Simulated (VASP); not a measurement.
Set up this calculation in VASP 6.6.1, as the native input.

* Task: relaxation of cell and atoms
* Functional: PBE
* Potentials or basis: VASP PAW PBE potentials, release 64 (Hf_pv, Si)
* Cutoff: 520 eV
* k mesh: 5 × 8 × 6
* Occupations: gaussian, width 0.1 eV
* Spin: no spin polarisation
* Further INCAR settings: ALGO = Normal; EDIFF = 1e-06; IBRION = 2; EDIFFG = -0.01; NSW = 90; ISIF = 3

The structure of HfSi lies in POSCAR:

```
HfSi
1.0
    6.8890000000      0.0000000000      0.0000000000
    0.0000000000      3.7720000000      0.0000000000
    0.0000000000      0.0000000000      5.2230000000
Hf Si
4 4
Direct
    0.1780000000      0.2500000000      0.1240000000
    0.3220000000      0.7500000000      0.6240000000
    0.6780000000      0.2500000000      0.3760000000
    0.8220000000      0.7500000000      0.8760000000
    0.0400000000      0.2500000000      0.6300000000
    0.4600000000      0.7500000000      0.1300000000
    0.5400000000      0.2500000000      0.8700000000
    0.9600000000      0.7500000000      0.3700000000
```

These files were run (other wordings do the same):

INCAR

```
SYSTEM = HfSi
ALGO = Normal ; EDIFF = 1E-6
EDIFFG = -0.01 ; ENCUT = 520
GGA = PE ; IBRION = 2
ISIF = 3 ; ISMEAR = 0
KPAR = 4 ; LASPH = .TRUE.
LCHARG = .FALSE. ; LREAL = .FALSE.
LWAVE = .FALSE. ; NELM = 120
NSW = 90 ; PREC = Accurate
SIGMA = 0.1
```

KPOINTS

```
k-points
0
G
  5 8 6
  0 0 0
```

Potentials or basis: VASP PAW PBE potentials, release 64 (Hf_pv, Si).

Command:

```bash
$ cat potpaw_PBE.64/Hf_pv/POTCAR potpaw_PBE.64/Si/POTCAR > POTCAR
$ mpirun -np 4 vasp_std > vasp.out
```

It gave:

- Relaxed volume: 17.14 Å³/atom
- Relaxed cell: a = 6.898 Å, b = 3.790 Å, c = 5.246 Å, α = 90.00°, β = 90.00°, γ = 90.00°
- Space group after relaxing (to 0.05 Å): Pnma (No. 62)
- Energy gained by relaxing: 13.3 meV/atom
- Ionic steps: 13
- Pressure after relaxing: 0.0 GPa
- Largest force after relaxing: 0.005 eV/Å
- Band gap on the k mesh: none (metal or under the smearing width)

Run time: 5.3 min on 4 MPI ranks on Intel(R) Xeon(R) Platinum 8488C (Sapphire Rapids) (shared host), peak memory 0.37 GiB a rank.
